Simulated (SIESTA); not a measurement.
The system is NiO2.

```xyz
3
Lattice="1.4021 0.8095 6.9743 -1.4021 0.8095 6.9743 0.0000 -1.6190 6.9743" Properties=species:S:1:pos:R:3 pbc="T T T"
Ni    0.0000    0.0000    0.0000
O     0.0000    0.0000    7.9254
O     0.0000    0.0000   12.9975
```

The cell comes from a database or a generator and needn't be the stable form of this composition.

* Program: SIESTA 5.4.2
* Task: single point
* Functional: PBE
* Potentials or basis: PseudoDojo 0.4 standard (PBE files)
* Basis: DZP (energy shift 0.003 Ry; two zetas on semicore shells)
* Grid cutoff: 800 Ry
* Energy shift: 0.003 Ry
* k mesh: 11 × 11 × 11
* Occupations: fermi-dirac, width 0.05 eV
* Spin: collinear spin, ferromagnetic start
* Starting moments: [1.0, 0.0, 0.0] μB

On this cell: pressure 2.6 GPa; largest force 0.306 eV/Å; net moment 0.00 μB per cell; band gap on the k mesh 1.25 eV, indirect (least direct gap 1.53 eV).

The same run follows on a disturbed copy (atoms moved at random, drawn with an rms of 0.05 Å):

```xyz
3
Lattice="1.4021 0.8095 6.9743 -1.4021 0.8095 6.9743 0.0000 -1.6190 6.9743" Properties=species:S:1:pos:R:3 pbc="T T T"
Ni   -0.0320    0.0082    0.0522
O     0.0260    0.0275    7.9121
O     0.0051   -0.0250   12.9641
```

Task: What does the disturbed cell give?

Result: The energy moves by +42.7 meV/atom; pressure 2.6 GPa; largest force 2.734 eV/Å; net moment 0.00 μB per cell; band gap on the k mesh 1.11 eV, indirect (least direct gap 1.32 eV).

Forces in eV/Å, atoms in the order of the input:
```
Ni   1.282  0.010 -2.414
O   -0.924 -0.373  1.455
O   -0.359  0.362  0.959
```

Stress tensor (GPa, compression positive):
```
 4.32  0.96 -1.51
 0.96  2.46 -2.38
-1.51 -2.38  0.99
```

Caveats: short orbitals over semicore shells can move pressures by several GPa; an odd mesh through Γ misses points on the zone boundary, where band edges often lie; the basis of atomic orbitals isn't converged, which shifts pressures, moduli and gaps.

Cost: one of the runs behind this, the PBE single point (3 atoms in its input), needed 5.2 min of wall time on one thread of Intel Xeon 6975P-C (Granite Rapids). Command: `siesta < NiO2.fdf > NiO2.out 2>&1`. The host was shared, so the time is rough.
